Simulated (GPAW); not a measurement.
# HgS: equation of state with C09-vdW

Crystal: HgS.

```xyz
2
Lattice="0.0000 2.9259 2.9259 2.9259 0.0000 2.9259 2.9259 2.9259 0.0000" Properties=species:S:1:pos:R:3 pbc="T T T"
Hg    0.0000    0.0000    0.0000
S     4.3888    4.3888    4.3888
```

Measurements of this composition are mostly on another form, of space group No. 152.

| Item | Value |
| --- | --- |
| Program | GPAW 26.7.0 |
| Task | equation of state |
| Functional | C09-vdW |
| Potentials or basis | GPAW PAW data sets (gpaw-data 1.2.1) |
| Cutoff | 600 eV |
| Basis | pw |
| k mesh | 6 × 6 × 6 |
| Occupations | fermi-dirac, width 0.05 eV |
| Spin | no spin polarisation |

```json
{
 "Equilibrium volume": "26.14 Å³/atom",
 "Bulk modulus": "58 GPa",
 "Pressure derivative of the bulk modulus": "4.8"
}
```

Energy against volume, from the lowest point:
```tsv
volume (Å³/atom)	energy (meV/atom)
23.544	57.29
24.045	35.83
24.546	19.91
25.047	8.97
25.548	2.49
26.049	0.00
26.550	1.04
```

Run time: 62 s on 1 thread of Arm Neoverse V2, with other jobs on the host, peak memory 0.28 GiB.

Caveat: the PAW data sets were made with another functional, which shifts forces and pressure a little. Zero-point motion and thermal expansion aren't in these numbers.
